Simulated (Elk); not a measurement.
# Cl L2,3-edge absorption of CsCl

```yaml
crystal:
  lattice:
    - [4.12300, 0.00000, 0.00000]
    - [0.00000, 4.12300, 0.00000]
    - [0.00000, 0.00000, 4.12300]
  atoms:
    - { symbol: Cs, position: [0.00000, 0.00000, 0.00000] }
    - { symbol: Cl, position: [0.50000, 0.50000, 0.50000] }
```

Atom numbers follow the list: Cs1, Cl2.

The cell is COD entry 9008789, as deposited and not checked against the literature; nothing was relaxed.

Method: DFT, PBE, all-electron APW+lo, Dirac cores, scalar-relativistic bands with second-variational spin-orbit coupling (Elk 11.2.3 with local patches).

Settings: a Γ-centred 6×6×6 k mesh, Fermi–Dirac smearing of 0.272 eV, R·Kmax = 8 on the mean sphere radius, lmax = 10, no spin polarisation; Elk's stock basis has no local orbital for empty d or f shells, so empty levels can lie too high; no run of a second program bears this one out, and levels, gaps and moments can depend on Elk's basis and start; Elk's second-variational spin–orbit coupling lacks p1/2 local orbitals, so p splittings of heavy atoms come out low, by 10 to 20 %.

The Cl 2p shell is put among the bands by a local orbital, and Im ε is summed over dipole transitions between independent particles: no core hole and no many-body shifts, Lorentzian width 0.27 eV, then smoothed by a Gaussian of σ = 0.45 eV. The mean is that of the xx, yy and zz components. Energies count from the threshold (the core level to the lowest empty state), 187 eV on the Kohn–Sham scale; measured edges lie higher. Transitions from the deeper spin–orbit partner start 1.7 eV higher, and overlap the range shown. Heights depend on the basis. Peak positions grow less certain, by 1 to 2 eV, past some 12 eV over an onset, and fine ripples come from the finite k mesh.

Question: Where do the distinct peaks (prominence of 5 units or more within the range shown) of the orientation-averaged spectrum lie (height, with the largest as 100)?

Answer: 3.3 eV (54), 9.9 eV (88), 12.0 eV (89), 16.0 eV (100).

Question: Tabulate the spectrum, scaled to 100 at the maximum of the mean.

Answer: 
```json
{"E − threshold (eV)": "-1.4", "mean": "4"}
{"E − threshold (eV)": "-0.9", "mean": "5"}
{"E − threshold (eV)": "-0.4", "mean": "7"}
{"E − threshold (eV)": "0.1", "mean": "11"}
{"E − threshold (eV)": "0.5", "mean": "20"}
{"E − threshold (eV)": "1.0", "mean": "33"}
{"E − threshold (eV)": "1.5", "mean": "46"}
{"E − threshold (eV)": "2.0", "mean": "51"}
{"E − threshold (eV)": "2.5", "mean": "51"}
{"E − threshold (eV)": "3.0", "mean": "53"}
{"E − threshold (eV)": "3.4", "mean": "54"}
{"E − threshold (eV)": "3.9", "mean": "50"}
{"E − threshold (eV)": "4.4", "mean": "43"}
{"E − threshold (eV)": "4.9", "mean": "38"}
{"E − threshold (eV)": "5.4", "mean": "39"}
{"E − threshold (eV)": "5.8", "mean": "41"}
{"E − threshold (eV)": "6.3", "mean": "42"}
{"E − threshold (eV)": "6.8", "mean": "49"}
{"E − threshold (eV)": "7.3", "mean": "62"}
{"E − threshold (eV)": "7.8", "mean": "73"}
{"E − threshold (eV)": "8.3", "mean": "79"}
{"E − threshold (eV)": "8.7", "mean": "76"}
{"E − threshold (eV)": "9.2", "mean": "78"}
{"E − threshold (eV)": "9.7", "mean": "86"}
{"E − threshold (eV)": "10.2", "mean": "87"}
{"E − threshold (eV)": "10.7", "mean": "82"}
{"E − threshold (eV)": "11.1", "mean": "82"}
{"E − threshold (eV)": "11.6", "mean": "87"}
{"E − threshold (eV)": "12.1", "mean": "88"}
{"E − threshold (eV)": "12.6", "mean": "83"}
{"E − threshold (eV)": "13.1", "mean": "77"}
{"E − threshold (eV)": "13.6", "mean": "75"}
{"E − threshold (eV)": "14.0", "mean": "82"}
{"E − threshold (eV)": "14.5", "mean": "93"}
{"E − threshold (eV)": "15.0", "mean": "98"}
{"E − threshold (eV)": "15.5", "mean": "99"}
{"E − threshold (eV)": "16.0", "mean": "100"}
{"E − threshold (eV)": "16.5", "mean": "97"}
{"E − threshold (eV)": "16.9", "mean": "92"}
{"E − threshold (eV)": "17.4", "mean": "89"}
{"E − threshold (eV)": "17.9", "mean": "80"}
```

The Elk run behind this (2 atoms in its input) took 2.3 min of wall time on one thread (processor not recorded).
